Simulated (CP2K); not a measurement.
**Na2S: equation of state with LDA**

The system is Na2S.

```
CELL_PARAMETERS angstrom
4.62943 0.00000 0.00000
2.31471 4.00920 0.00000
2.31471 1.33640 3.77991
ATOMIC_POSITIONS crystal
S 0.00000 0.00000 0.00000
Na 0.75000 0.75000 0.75000
Na 0.25000 0.25000 0.25000
```

```yaml
Program: CP2K 2026.2
Task: equation of state
Functional: LDA
Potentials_or_basis: GTH_POTENTIALS S GTH-PADE-q6, Na GTH-PADE-q9; TZVP-MOLOPT-PBE-GTH basis
Density_cutoff: 18368 eV
k_mesh: 7 × 7 × 7
Occupations: fermi-dirac, width 0.05 eV
Spin: no spin polarisation
```

```yaml
Equilibrium_volume: "21.99 Å³/atom (rough: see the caveat)"
Bulk_modulus: 33 GPa (rough)
```

Energy against volume, from the lowest point:
| volume (Å³/atom) | energy (meV/atom) |
| --- | --- |
| 21.982 | 0.00 |
| 22.450 | 0.95 |
| 22.918 | 3.74 |
| 23.385 | 8.18 |
| 23.853 | 14.08 |
| 24.321 | 21.31 |
| 24.789 | 29.72 |

All runs of the series together: 9.6 min on 1 thread of AMD EPYC 7R43 64-Core Processor (Zen 3), on a shared host.

Caveat: the minimum lies near or beyond the end of the volumes run; the basis of atomic orbitals isn't converged, which shifts pressures, moduli and gaps.
